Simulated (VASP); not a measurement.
# SiO2 (P3_221) in VASP: a series of runs, part 2 of 2

VASP 6.6.1.

### 3 Core levels, LDA

File INCAR:

```
SYSTEM = SiO2
PREC = Accurate ; ENCUT = 520
EDIFF = 1E-7 ; ISMEAR = 0
SIGMA = 0.02 ; LREAL = .FALSE.
LASPH = .TRUE. ; NELM = 80
ALGO = Fast ; ISIF = 2
LWAVE = .FALSE. ; LCHARG = .FALSE.
ICORELEVEL = 1
```

File KPOINTS:

```
regular mesh
0
G
  5 5 4
  0 0 0
```

File POSCAR:

```
SiO2
1.0
    4.9165578074      0.0000000000      0.0000000000
   -2.4582789037      4.2578639604      0.0000000000
    0.0000000000      0.0000000000      5.4316252501
Si O
3 6
Direct
    0.4687982300      0.0000000000      0.6666666667
    0.5312017700      0.5312017700      0.0000000000
    0.0000000000      0.4687982300      0.3333333333
    0.7314397900      0.1445383600      0.4521804000
    0.8554616400      0.5869014300      0.1188470667
    0.4130985700      0.2685602100      0.7855137333
    0.2685602100      0.4130985700      0.2144862667
    0.5869014300      0.8554616400      0.8811529333
    0.1445383600      0.7314397900      0.5478196000
```

Potentials or basis: VASP PAW LDA potentials, release 64 (Si, O).

Started as:

```bash
> cat potpaw_LDA.64/Si/POTCAR potpaw_LDA.64/O/POTCAR > POTCAR
> mpirun -np 1 vasp_std > vasp.out
```

OUTCAR:

```text
SYSTEM = SiO2
   PREC = Accurate
   ENCUT = 520
   EDIFF = 1E-7
   ISMEAR = 0
   LREAL = .FALSE.
   LASPH = .TRUE.
   NELM = 80
   ISIF = 2

 ion  position               nearest neighbor table
   1  0.469  0.000  0.667-   6 1.61   9 1.61   8 1.62   4 1.62   2 3.06   2 3.06   3 3.06   3 3.06

   2  0.531  0.531  0.000-   5 1.61   8 1.61   7 1.62   6 1.62   3 3.06   3 3.06   1 3.06   1 3.06

   3  0.000  0.469  0.333-   7 1.61   4 1.61   5 1.62   9 1.62   2 3.06   2 3.06   1 3.06   1 3.06

   4  0.731  0.145  0.452-   3 1.61   1 1.62
   5  0.855  0.587  0.119-   2 1.61   3 1.62
   6  0.413  0.269  0.786-   1 1.61   2 1.62
   7  0.269  0.413  0.214-   3 1.61   2 1.62
   8  0.587  0.855  0.881-   2 1.61   1 1.62
   9  0.145  0.731  0.548-   1 1.61   3 1.62

  LATTYP: Found a hexagonal cell.
 ALAT       =     4.9165578074
 C/A-ratio  =     1.1047617994

  Lattice vectors:

 A1 = (   4.9165578074,   0.0000000000,   0.0000000000)
 A2 = (  -2.4582789037,   4.2578639604,   0.0000000000)
 A3 = (   0.0000000000,   0.0000000000,   5.4316252501)

Analysis of symmetry for initial positions (statically):
=====================================================================
 Subroutine PRICEL returns:
 Original cell was already a primitive cell.

 Routine SETGRP: Setting up the symmetry group for a
 hexagonal supercell.

 Subroutine GETGRP returns: Found  6 space group operations
 (whereof  2 operations were pure point group operations)
 out of a pool of 24 trial point group operations.

The static configuration has the point symmetry C_2 .
 The point group associated with its full space group is D_3 .

Analysis of symmetry for dynamics (positions and initial velocities):
=====================================================================
 Subroutine PRICEL returns:
 Original cell was already a primitive cell.

 Routine SETGRP: Setting up the symmetry group for a
 hexagonal supercell.
[... 144 lines left out ...]
 RMM-DIIS sequential band-by-band and
 Gauss-broadening in eV      SIGMA  =   0.02
  energy-cutoff  :      520.00
  volume of cell :      113.71
 maximum number of plane-waves:      3074
 NGX is ok and might be reduce to    40
   NGX = 19   NGY = 19   NGZ = 21

 number of electron      48.0000003 magnetization

 Free energy of the ion-electron system (eV)
  ---------------------------------------------------
  ext. energy  EPLUGINS =         0.00000000
  ---------------------------------------------------
  free energy    TOTEN  =       -77.90376254 eV

  energy without entropy =      -77.90376254  energy(sigma->0) =      -77.90376254

 the core state eigenenergies are
   1-  1s  -1767.6987  2s   -130.4283  2p    -87.3981
   2-  1s  -1767.6987  2s   -130.4283  2p    -87.3981
   3-  1s  -1767.6987  2s   -130.4283  2p    -87.3981
   4-  1s   -498.2319
   5-  1s   -498.2319
   6-  1s   -498.2319
   7-  1s   -498.2319
   8-  1s   -498.2319
   9-  1s   -498.2319

 E-fermi :   0.9132     XC(G=0):  -9.7818

 val. band max:        0.7976473648   @ k =   0.4000   0.2000   0.0000
 cond. band min:       6.5152472271   @ k =   0.0000   0.0000   0.0000
 fundamental gap:      5.7175998624
 Fermi energy:         0.9132181921

 k-point     1 :       0.0000    0.0000    0.0000
  band No.  band energies     occupation
      1     -18.3558      2.00000
      2     -16.7927      2.00000
      3     -16.7927      2.00000
      4     -16.1124      2.00000
      5     -16.0825      2.00000
      6     -16.0825      2.00000
[... 272 lines left out ...]
     23       0.4688      2.00000
     24       0.6482      2.00000

------------------------ aborting loop because EDIFF is reached ----------------------------------------

  FORCE on cell =-STRESS in cart. coord.  units (eV):
  Direction    XX          YY          ZZ          XY          YZ          ZX
  --------------------------------------------------------------------------------------
  -------------------------------------------------------------------------------------
  Total       -0.8571256     -0.8571256     -1.0534537      0.0000000      0.0000000      0.0000000
  in kB      -12.0773683    -12.0773683    -14.8437394      0.0000000      0.0000000      0.0000000
  external PRESSURE =     -12.9994920 kB  Pullay stress =       0.0000000 kB

 VOLUME and BASIS-vectors are now :
 -----------------------------------------------------------------------------
  energy-cutoff  :      520.00
  volume of cell :      113.71
      direct lattice vectors                 reciprocal lattice vectors
     4.916557807  0.000000000  0.000000000     0.203394334  0.117429773  0.000000000
    -2.458278904  4.257863960  0.000000000     0.000000000  0.234859547  0.000000000
     0.000000000  0.000000000  5.431625250     0.000000000  0.000000000  0.184106958

 POSITION                                       TOTAL-FORCE (eV/Angst)
 -----------------------------------------------------------------------------------
      2.30487      0.00000      3.62108         0.019282      0.000000      0.000000
      1.30584      2.26178      0.00000        -0.009641     -0.016699      0.000000
     -1.15244      1.99608      1.81054        -0.009641      0.016699      0.000000
      3.24085      0.61542      2.45607        -0.017478      0.029110      0.002683
      2.76316      2.49895      0.64553        -0.016471     -0.029692      0.002683
      1.37083      1.14349      4.26662         0.033949      0.000582      0.002683
      0.30488      1.75892      1.16501        -0.016471      0.029692     -0.002683
      0.78257      3.64244      4.78609        -0.017478     -0.029110     -0.002683
     -1.08745      3.11437      2.97555         0.033949     -0.000582     -0.002683
 -----------------------------------------------------------------------------------
    total drift:                               -0.000002     -0.000003      0.000000

  FREE ENERGIE OF THE ION-ELECTRON SYSTEM (eV)
  ---------------------------------------------------
  free  energy   TOTEN  =       -77.9037625430 eV

  energy  without entropy=      -77.9037625430  energy(sigma->0) =      -77.90376254
```

OSZICAR:

```text
N       E                     dE             d eps       ncg     rms          rms(c)
DAV:   1     0.303738244330E+03    0.30374E+03   -0.25793E+04   986   0.153E+03
DAV:   2    -0.680492903213E+02   -0.37179E+03   -0.36312E+03  1334   0.338E+02
DAV:   3    -0.875398799939E+02   -0.19491E+02   -0.19438E+02  1156   0.885E+01
DAV:   4    -0.877889013433E+02   -0.24902E+00   -0.24859E+00  1156   0.109E+01
DAV:   5    -0.877938118110E+02   -0.49105E-02   -0.49080E-02  1141   0.152E+00    0.258E+01
RMM:   6    -0.778508072512E+02    0.99430E+01   -0.40376E+01  1045   0.344E+01    0.120E+01
RMM:   7    -0.779728200179E+02   -0.12201E+00   -0.50037E+00  1133   0.107E+01    0.496E+00
RMM:   8    -0.778937850157E+02    0.79035E-01   -0.48760E-01  1155   0.454E+00    0.123E+00
RMM:   9    -0.779006942178E+02   -0.69092E-02   -0.14019E-01  1147   0.243E+00    0.443E-01
RMM:  10    -0.779046735502E+02   -0.39793E-02   -0.64558E-02  1193   0.123E+00    0.294E-01
RMM:  11    -0.779034925321E+02    0.11810E-02   -0.11082E-02  1141   0.615E-01    0.379E-02
RMM:  12    -0.779039268620E+02   -0.43433E-03   -0.34217E-03  1158   0.344E-01    0.105E-01
RMM:  13    -0.779038043153E+02    0.12255E-03   -0.68638E-04  1235   0.126E-01    0.579E-02
RMM:  14    -0.779037570195E+02    0.47296E-04   -0.44705E-04  1156   0.113E-01    0.169E-02
RMM:  15    -0.779037611340E+02   -0.41145E-05   -0.40363E-05  1186   0.358E-02    0.104E-02
RMM:  16    -0.779037627094E+02   -0.15754E-05   -0.16978E-05  1193   0.191E-02    0.788E-03
RMM:  17    -0.779037625889E+02    0.12044E-06   -0.19671E-06  1150   0.791E-03    0.492E-03
RMM:  18    -0.779037625430E+02    0.45889E-07   -0.98068E-07  1067   0.514E-03
   1 F= -.77903763E+02 E0= -.77903763E+02  d E =-.213229E-17
```

It took 58 s on 1 thread of Intel Xeon Platinum 8375C at 2.90GHz (Ice Lake), shared host; peak memory 0.2 GiB.

Results:

| Property | Result |
| --- | --- |
| Free energy | -77.9038 eV |
| Pressure | -1.3 GPa |
| Largest force | 0.034 eV/Å |
| Band gap on the k mesh | 5.72 eV, indirect (least direct gap 6.03 eV) |

Forces in eV/Å, atoms in the order of the input:
```
Si   0.019  0.000  0.000
Si  -0.010 -0.017  0.000
Si  -0.010  0.017  0.000
O   -0.017  0.029  0.003
O   -0.016 -0.030  0.003
O    0.034  0.001  0.003
O   -0.016  0.030 -0.003
O   -0.017 -0.029 -0.003
O    0.034 -0.001 -0.003
```

Levels at points of the mesh, in eV from the valence-band top:
```csv
k point,band 21,band 22,band 23,band 24,band 25,band 26,band 27,band 28
"(0.00, 0.00, 0.00)",-1.00,-0.67,-0.31,-0.31,5.72,8.98,8.98,9.44
"(0.00, 0.00, 0.50)",-1.21,-0.20,-0.20,-0.08,7.66,7.66,8.67,9.41
```

Core levels (eV, on the scale of the bands):
```csv
atom,levels
1 Si,"1s -1767.7, 2s -130.4, 2p -87.4"
2 Si,"1s -1767.7, 2s -130.4, 2p -87.4"
3 Si,"1s -1767.7, 2s -130.4, 2p -87.4"
4 O,1s -498.2
5 O,1s -498.2
6 O,1s -498.2
```

Caveat: an odd mesh through Γ misses points on the zone boundary, where band edges often lie. A hybrid or GW would open this gap; LDA tends to underestimate it.

### 4 Equation of state, LDA, 11.69 Å³/atom (a relaxed cell with its volume scaled by 0.96)

File INCAR:

```
PREC = Accurate
ENCUT = 520
EDIFF = 1E-7
ISMEAR = 0
SIGMA = 0.02
LREAL = False
LASPH = True
NELM = 60
ALGO = Fast
ISIF = 2
LWAVE = False
LCHARG = False
KPAR = 4
```

File KPOINTS:

```
regular mesh
0
Gamma
  6 6 4
```

File POSCAR:

```
SiO2                                    
1.0
    4.7938495011      0.0000000000      0.0000000000
   -2.3969247506      4.1515954499      0.0000000000
   -0.0000000000      0.0000000000      5.2856659932
  Si              O             
     3     6
Direct
     0.4633241640842837    0.0000000000000000    0.6666666667000030
     0.5366758359157165    0.5366758359157165    0.0000000000000000
     0.0000000000000000    0.4633241640842836    0.3333333332999970
     0.7216555055104814    0.1326940907270932    0.4439156128361689
     0.8673059092729067    0.5889614147833809    0.1105822795361647
     0.4110385852166192    0.2783444944895189    0.7772489461361657
     0.2783444944895186    0.4110385852166191    0.2227510538638340
     0.5889614147833809    0.8673059092729072    0.8894177204638355
     0.1326940907270933    0.7216555055104813    0.5560843871638314
```

Started as:

```bash
> cat potpaw_LDA.64/Si/POTCAR potpaw_LDA.64/O/POTCAR > POTCAR
> mpirun -np 4 vasp_std > vasp.out
```

It took 19 s on 4 MPI ranks of Intel Xeon Platinum 8259CL at 2.50GHz (Skylake/Cascade Lake), shared host; peak memory 0.2 GiB.

Results (log left out):

| Item | Value |
| --- | --- |
| Free energy | -77.7704 eV |
| Pressure | 9.4 GPa |
| Largest force | 0.536 eV/Å |
| Band gap on the k mesh | 6.13 eV, indirect (least direct gap 6.43 eV) |

### 5 Equation of state, LDA, 11.93 Å³/atom (a relaxed cell with its volume scaled by 0.98)

INCAR is that of step 4.

KPOINTS is that of step 4.

POSCAR: that of step 4 with these lines changed.

```diff
@@ -2,5 +2,5 @@
 1.0
-    4.7938495011      0.0000000000      0.0000000000
-   -2.3969247506      4.1515954499      0.0000000000
-   -0.0000000000      0.0000000000      5.2856659932
+    4.8269115769      0.0000000000      0.0000000000
+   -2.4134557885      4.1802280474      0.0000000000
+   -0.0000000000      0.0000000000      5.3221200141
   Si              O
```

Started as:

```bash
> cat potpaw_LDA.64/Si/POTCAR potpaw_LDA.64/O/POTCAR > POTCAR
> mpirun -np 4 vasp_std > vasp.out
```

It took 20 s on 4 MPI ranks of Intel Xeon Platinum 8259CL at 2.50GHz (Skylake/Cascade Lake), shared host; peak memory 0.2 GiB.

It converged, with:

- Free energy: -77.8694 eV
- Pressure: 4.7 GPa
- Largest force: 0.261 eV/Å
- Band gap on the k mesh: 5.98 eV, indirect (least direct gap 6.28 eV)

### 6 Equation of state, LDA, 12.18 Å³/atom

INCAR is that of step 5.

KPOINTS is that of step 5.

POSCAR: that of step 5 with these lines changed.

```diff
@@ -2,5 +2,5 @@
 1.0
-    4.8269115769      0.0000000000      0.0000000000
-   -2.4134557885      4.1802280474      0.0000000000
-   -0.0000000000      0.0000000000      5.3221200141
+    4.8595268337      0.0000000000      0.0000000000
+   -2.4297634168      4.2084736884      0.0000000000
+   -0.0000000000      0.0000000000      5.3580813753
   Si              O
```

Potentials or basis: VASP PAW LDA potentials, release 64 (Si, O).

Started as:

```bash
> cat potpaw_LDA.64/Si/POTCAR potpaw_LDA.64/O/POTCAR > POTCAR
> mpirun -np 4 vasp_std > vasp.out
```

It took 19 s on 4 MPI ranks of Intel Xeon Platinum 8259CL at 2.50GHz (Skylake/Cascade Lake), shared host; peak memory 0.2 GiB.

Results (log left out):

* Free energy: -77.9066 eV
* Pressure: 0.4 GPa
* Largest force: 0.011 eV/Å
* Band gap on the k mesh: 5.83 eV, indirect (least direct gap 6.12 eV)

### 7 Equation of state, LDA, 12.42 Å³/atom (a relaxed cell with its volume scaled by 1.02)

INCAR is that of step 6.

KPOINTS is that of step 6.

POSCAR: that of step 6 with these lines changed.

```diff
@@ -2,5 +2,5 @@
 1.0
-    4.8595268337      0.0000000000      0.0000000000
-   -2.4297634168      4.2084736884      0.0000000000
-   -0.0000000000      0.0000000000      5.3580813753
+    4.8917100685      0.0000000000      0.0000000000
+   -2.4458550343      4.2363451873      0.0000000000
+   -0.0000000000      0.0000000000      5.3935663920
   Si              O
```

Started as:

```bash
> cat potpaw_LDA.64/Si/POTCAR potpaw_LDA.64/O/POTCAR > POTCAR
> mpirun -np 4 vasp_std > vasp.out
```

It took 20 s on 4 MPI ranks of Intel Xeon Platinum 8259CL at 2.50GHz (Skylake/Cascade Lake), shared host; peak memory 0.2 GiB.

The run converged. Its results:

- Free energy: -77.8878 eV
- Pressure: -3.5 GPa
- Largest force: 0.227 eV/Å
- Band gap on the k mesh: 5.68 eV, indirect (least direct gap 5.96 eV)

### 8 Equation of state, LDA, 12.66 Å³/atom (a relaxed cell with its volume scaled by 1.04)

INCAR is that of step 7.

KPOINTS is that of step 7.

POSCAR: that of step 7 with these lines changed.

```diff
@@ -2,5 +2,5 @@
 1.0
-    4.8917100685      0.0000000000      0.0000000000
-   -2.4458550343      4.2363451873      0.0000000000
-   -0.0000000000      0.0000000000      5.3935663920
+    4.9234753097      0.0000000000      0.0000000000
+   -2.4617376548      4.2638546931      0.0000000000
+   -0.0000000000      0.0000000000      5.4285905318
   Si              O
```

Started as:

```bash
> cat potpaw_LDA.64/Si/POTCAR potpaw_LDA.64/O/POTCAR > POTCAR
> mpirun -np 4 vasp_std > vasp.out
```

Run time: 24 s. Hardware: 4 MPI ranks of Intel Xeon Platinum 8259CL at 2.50GHz (Skylake/Cascade Lake), shared host; peak memory 0.22 GiB.

The run converged. Its results:

| Item | Value |
| --- | --- |
| Free energy | -77.8183 eV |
| Pressure | -7.0 GPa |
| Largest force | 0.443 eV/Å |
| Band gap on the k mesh | 5.53 eV, indirect (least direct gap 5.80 eV) |

### 9 Equation of state, LDA

This run uses another cell than the first one, of 12.18 Å³/atom, 0.964 times its volume.

Potentials or basis: VASP PAW LDA potentials, release 64 (Si, O).

No new run: the results of the series are fitted here.

Results:

```
Equilibrium volume                        : 12.21 Å³/atom
Bulk modulus at fixed shape and positions : 202 GPa
Pressure derivative of the bulk modulus   : 3.9 (rough: it moves with the points fitted)
```

Energy against volume, from the lowest point:
```csv
volume (Å³/atom),energy (meV/atom)
11.688,15.14
11.932,4.14
12.175,0.00
12.419,2.09
12.662,9.81
```

Caveat: the cell was scaled at fixed shape and fractional positions, which overstates the stiffness of a crystal with free parameters, most of all of layers and chains.

### 10 Summary

| task | cell | k mesh | further INCAR settings | ladder | gap on the mesh (eV) | pressure (GPa) | largest force (eV/Å) |
| --- | --- | --- | --- | --- | --- | --- | --- |
| electric field gradients | P3_221, 12.63 Å³/atom | 5 × 5 × 4 | ALGO = Normal; EDIFF = 1e-08 | - | 5.72 | -1.3 | 0.03 |
| core levels | P3_221, 12.63 Å³/atom | 5 × 5 × 4 | ALGO = Fast; EDIFF = 1e-07 | - | 5.72 | -1.3 | 0.03 |
| equation of state | P3_221, 12.18 Å³/atom | 6 × 6 × 4 | ALGO = Fast; EDIFF = 1e-07 | gaps | - | - | - |

Alike in all rows: level LDA; potentials or basis VASP PAW LDA potentials, release 64 (Si, O); no spin polarisation; cutoff (eV) 520; smearing gaussian 0.02 eV.

Caveats: an odd mesh through Γ misses points on the zone boundary, where band edges often lie (some runs); the cell was scaled at fixed shape and fractional positions, which overstates the stiffness of a crystal with free parameters, most of all of layers and chains (some runs).

Total energies depend on the potentials used, so only differences within one code and one set of settings carry meaning.
